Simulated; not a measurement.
A relaxation computed with an electronic-structure code, from input to last step.

```yaml
crystal:
  lattice:
    - [3.2166422372, 0.0, 0.0]
    - [0.0, 3.2166422372, 0.0]
    - [0.0, 0.0, 11.6358023315]
  atoms:
    - { symbol: Zr, position: [0.0, 0.0, 0.340186235] }
    - { symbol: Zr, position: [0.5, 0.5, 0.159813765] }
    - { symbol: Zr, position: [0.5, 0.5, 0.840186235] }
    - { symbol: Zr, position: [0.0, 0.0, 0.659813765] }
    - { symbol: Au, position: [0.0, 0.0, 0.0] }
    - { symbol: Au, position: [0.5, 0.5, 0.5] }
basis:
  ecutwfc: 420
kpoints:
  mp_grid: { grid: [12, 12, 4] }
hamiltonian:
  xc: pbesol
scf:
  occupations: { method: gaussian, width: 0.1 }
output:
  forces: true
  stress: true
  eigenvalues: true
relax:
  adjacent_minimum: "off"
  f_tol: 0.008
  max_steps: 40
  cell: { stress_tol: 0.015, fix: [a, b, gamma] }
```

```bash
dft run input.yaml --threads 1 --pin off --max-ram 2560MiB --backend cpu --events-out ev --progress --plain --runs-dir out
```

Level of theory: DFT PBEsol, scalar-relativistic, plane waves, PAW.

Of 5 frames 4 are shown, positions in Å and forces in eV/Å; the SCF threshold varies from step to step. Steps run on the plane waves of an earlier cell, with a Pulay correction in the pressure. The basis is chosen afresh for the last frame, the zero of the energies, and at times for earlier ones too; energy and pressure step there, also at an unchanged geometry. The mark taken_back stands on steps that the optimiser undid.

```xyz
6
Lattice="3.2166 0.0000 0.0000 0.0000 3.2166 0.0000 0.0000 0.0000 11.6358" Properties=species:S:1:pos:R:3:forces:R:3 pbc="T T T" step=1 free_energy_over_end_meV_per_atom=2.19 pressure_GPa=2.83
Zr    0.0000    0.0000    3.9583    0.0000    0.0000   -0.0296
Zr    1.6083    1.6083    1.8596    0.0000    0.0000    0.0296
Zr    1.6083    1.6083    9.7762    0.0000    0.0000   -0.0296
Zr    0.0000    0.0000    7.6775    0.0000    0.0000    0.0296
Au    0.0000    0.0000    0.0000    0.0000    0.0000    0.0000
Au    1.6083    1.6083    5.8179    0.0000    0.0000    0.0000
6
Lattice="3.2166 0.0000 0.0000 0.0000 3.2166 0.0000 0.0000 0.0000 11.9915" Properties=species:S:1:pos:R:3:forces:R:3 pbc="T T T" step=2 free_energy_over_end_meV_per_atom=2.77 pressure_GPa=-1.41 taken_back
Zr    0.0000    0.0000    4.0808    0.0000    0.0000   -0.0452
Zr    1.6083    1.6083    1.9149    0.0000    0.0000    0.0452
Zr    1.6083    1.6083   10.0766    0.0000    0.0000   -0.0452
Zr    0.0000    0.0000    7.9107    0.0000    0.0000    0.0452
Au    0.0000    0.0000    0.0000    0.0000    0.0000    0.0000
Au    1.6083    1.6083    5.9958    0.0000    0.0000    0.0000
6
Lattice="3.2166 0.0000 0.0000 0.0000 3.2166 0.0000 0.0000 0.0000 11.8088" Properties=species:S:1:pos:R:3:forces:R:3 pbc="T T T" step=3 free_energy_over_end_meV_per_atom=0.06 pressure_GPa=0.69
Zr    0.0000    0.0000    4.0146    0.0000    0.0000    0.0102
Zr    1.6083    1.6083    1.8898    0.0000    0.0000   -0.0102
Zr    1.6083    1.6083    9.9191    0.0000    0.0000    0.0102
Zr    0.0000    0.0000    7.7942    0.0000    0.0000   -0.0102
Au    0.0000    0.0000    0.0000    0.0000    0.0000    0.0000
Au    1.6083    1.6083    5.9044    0.0000    0.0000    0.0000
6
Lattice="3.2166 0.0000 0.0000 0.0000 3.2166 0.0000 0.0000 0.0000 11.8041" Properties=species:S:1:pos:R:3:forces:R:3 pbc="T T T" step=5 free_energy_over_end_meV_per_atom=0.00 pressure_GPa=0.75
Zr    0.0000    0.0000    4.0139    0.0000    0.0000   -0.0017
Zr    1.6083    1.6083    1.8882    0.0000    0.0000    0.0017
Zr    1.6083    1.6083    9.9159    0.0000    0.0000   -0.0017
Zr    0.0000    0.0000    7.7902    0.0000    0.0000    0.0017
Au    0.0000    0.0000    0.0000    0.0000    0.0000    0.0000
Au    1.6083    1.6083    5.9020    0.0000    0.0000    0.0000
```

Time: 2.6 min on 1 thread of AMD EPYC 7R43 64-Core Processor (Zen 3), on a shared host, peak memory 0.71 GiB.

Spin–orbit coupling is left out, which can shift energies with elements as heavy as these.